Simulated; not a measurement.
# YN: the band gap up the ladder of functionals

The task here is to estimate one member of a computed series from the others.

Program: an electronic-structure code. PAW datasets, plane waves. Calculated at 0 K for a non-magnetic cell.

### The structure to begin with

The cell was relaxed beforehand with r2SCAN.

It is hexagonal, P6_3/mmc (No. 194); conventional cell a = 4.019 Å, c = 4.904 Å, 17.15 Å³ an atom. Around Y lie 5 N at 2.32–2.45 Å; around N lie 5 Y at 2.32–2.45 Å.

The structure in full:

```cif
data_structure
_symmetry_space_group_name_H-M 'P6_3/mmc'
_symmetry_Int_Tables_number 194
_cell_length_a 4.0190
_cell_length_b 4.0190
_cell_length_c 4.9040
_cell_angle_alpha 90.000
_cell_angle_beta 90.000
_cell_angle_gamma 120.000
_cell_volume 68.60
loop_
_atom_site_label
_atom_site_type_symbol
_atom_site_symmetry_multiplicity
_atom_site_Wyckoff_symbol
_atom_site_fract_x
_atom_site_fract_y
_atom_site_fract_z
_atom_site_occupancy
Y1 Y 2 d 0.33333 0.66667 0.75000 1
N1 N 2 c 0.33333 0.66667 0.25000 1
```

Set-up of the first run:

The input, input.yaml:

```yaml
crystal:
  lattice:
    - [4.0190018205, 0.0, 0.0]
    - [-2.0095009103, 3.4805576744, 0.0]
    - [0.0, 0.0, 4.9039910622]
  atoms:
    - { symbol: "Y", position: [0.3333333333, 0.6666666667, 0.75] }
    - { symbol: "Y", position: [0.6666666667, 0.3333333333, 0.25] }
    - { symbol: "N", position: [0.3333333333, 0.6666666667, 0.25] }
    - { symbol: "N", position: [0.6666666667, 0.3333333333, 0.75] }
kpoints:
  mp_grid: { grid: [12, 12, 6] }
  band_path:
    path:
      - [[0.0, 0.0, 0.0], [0.5, 4.924927765929e-17, 3.773180775523e-35], [0.3333333333333, 0.3333333333333, 4.356893872899e-35], [0.0, 0.0, 0.0], [-3.224560176882e-52, 4.922616459388e-54, 0.5], [0.5, 4.924927765929e-17, 0.5], [0.3333333333333, 0.3333333333333, 0.5], [-3.224560176882e-52, 4.922616459388e-54, 0.5]]
      - [[0.5, 4.924927765929e-17, 0.5], [0.5, 4.924927765929e-17, 3.773180775523e-35]]
      - [[0.3333333333333, 0.3333333333333, 0.5], [0.3333333333333, 0.3333333333333, 4.356893872899e-35]]
    npoints: 10
hamiltonian:
  xc: pbe
scf:
  occupations: { method: fermi_dirac, width: 0.02 }
  n_extra_bands: 5
output:
  forces: true
  stress: true
  eigenvalues: true
  write_density: true
  write_potential: true
  elf: true
  volumetric_format: npy
```

On the command line:

```
$ dft run input.yaml --threads 2 --pin off --max-ram 2211MiB --backend cpu --events-out ev --progress --plain --runs-dir out
```

Steps of the session up to this table: PBE bands along the symmetry lines; Single point with r2SCAN; HSE06; PBE+SOC at the same geometry; PBE0 at the same geometry; Single point with LDA; One-shot GW from PBE; Quasiparticle levels, G0W0@PBE; DDH-PBE0 at the same geometry; HSE06+SOC; Single point with LC-ωPBE; Hartree-Fock at the same geometry.

One of the session's tables, all rows but one given; the rest of the session is left out.

| level | gap (eV) |
| --- | --- |
| PBE | 0.72 |
| r2SCAN | ? |
| HSE06 | 1.69 |
| PBE+SOC | 0.73 |
| PBE0 | 2.37 |
| LDA | 0.62 |
| G0W0@PBE (204 empty bands) | 1.32 |
| G0W0@PBE (508 empty bands) | 1.49 |
| DDH-PBE0 | 1.62 |
| HSE06+SOC | 1.69 |
| LC-ωPBE | 6.46 |
| Hartree-Fock | 8.38 |

Q: Estimate the row for r2SCAN from the others.

**Answer.** gap (eV): 1.11. In the column «gap (eV)» it lies between PBE+SOC (0.73) and G0W0@PBE (204 empty bands) (1.32).

Meshes: PBE 12×12×6, r2SCAN 12×12×6, HSE06 6×6×4, PBE+SOC 12×12×6, PBE0 6×6×4, LDA 12×12×6, DDH-PBE0 6×6×4, HSE06+SOC 6×6×4, LC-ωPBE 6×6×4, Hartree-Fock 6×6×4.

What this shows: The gap runs from 0.62 eV (LDA) to 8.38 eV (Hartree-Fock). PBE reaches 49 % of the G0W0@PBE value, and r2SCAN 74 %. PBE0 lies 0.68 eV above HSE06, which differs from it by screening the long-range exchange. Hartree-Fock lies above G0W0@PBE by 6.9 eV. G0W0 here is at a finite number of bands, screening cutoff and k mesh, not at the basis limit.

To keep in mind: Warnings in the runs' records: stress exchange threshold loose, stress scf threshold loose.

Run times: 12 timed runs behind this (inputs of 4 atoms) took 3.5 s to 25 min of wall time each (median 77 s), on 2 threads of Arm Neoverse V1. Among them: LDA single point, 3.5 s; PBE band structure, 4.8 s; r2SCAN single point, 9.4 s; LC-wPBE single point, 42 s; HSE06 single point, 76 s; PBE0 single point, 77 s. This isn't a like-for-like benchmark. The hosts were shared, and the program was a development build.
